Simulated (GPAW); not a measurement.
CrN:

```
Cr N
1.0
     0.00000    2.19986    2.19986
     2.19986    0.00000    2.19986
     2.19986    2.19986    0.00000
Cr N
1 1
Cartesian
  3.2998 3.2998 3.2998
  0.0000 0.0000 0.0000
```

The cell comes from a database or a generator and needn't be the stable form of this composition.

```yaml
Program: GPAW 26.7.0
Task: relaxation of cell and atoms
Functional: PBEsol
Dispersion: D3
Potentials_or_basis: PAW data sets generated in the run's folder for this functional
Cutoff: 800 eV
Basis: pw
k_mesh: 10 × 10 × 10
Occupations: fermi-dirac, width 0.05 eV
Spin: collinear spin, ferromagnetic start
Starting_moments: "[3.0, 0.0] μB"
```

At the start: pressure -8.2 GPa; volume 10.65 Å³/atom.

Problem. Where does the relaxation end?

Solution. Over 3 steps the energy falls by 7.8 meV/atom and the volume is 10.24 Å³/atom (-3.8 %); space group F-43m (No. 216, to 0.05 Å); moment 1.77 μB per cell.

The path:
```tsv
step	energy change (eV)	largest force (eV/Å)	pressure (GPa)	volume (Å³)
1	0.0000	0.0000	-8.23	21.29
2	-0.0093	0.0000	-5.78	21.04
3	-0.0156	0.0000	-0.07	20.49
```

Final structure:
```cif
data_structure
_symmetry_space_group_name_H-M 'P 1'
_symmetry_Int_Tables_number 1
_cell_length_a 3.0715
_cell_length_b 3.0715
_cell_length_c 3.0715
_cell_angle_alpha 60.000
_cell_angle_beta 60.000
_cell_angle_gamma 60.000
_cell_volume 20.49
loop_
_atom_site_label
_atom_site_type_symbol
_atom_site_fract_x
_atom_site_fract_y
_atom_site_fract_z
_atom_site_occupancy
Cr1 Cr 0.75000 0.75000 0.75000 1
N1 N 0.00000 0.00000 0.00000 1
```

Caveat: each step starts from the last one's moments, so a moment once lost doesn't come back; the real-space grid changes only in steps as the cell moves; a cell with one magnetic atom can't hold antiferromagnetic order, which such compounds often take; pairwise dispersion overbinds metals, which lowers pressure and volume.

Timing: the PBEsol+D3 cell relaxation behind this (2 atoms in its input) needed 1.8 min (wall time) on one thread of Arm Neoverse V2. The host was shared with other jobs, which can slow a run.
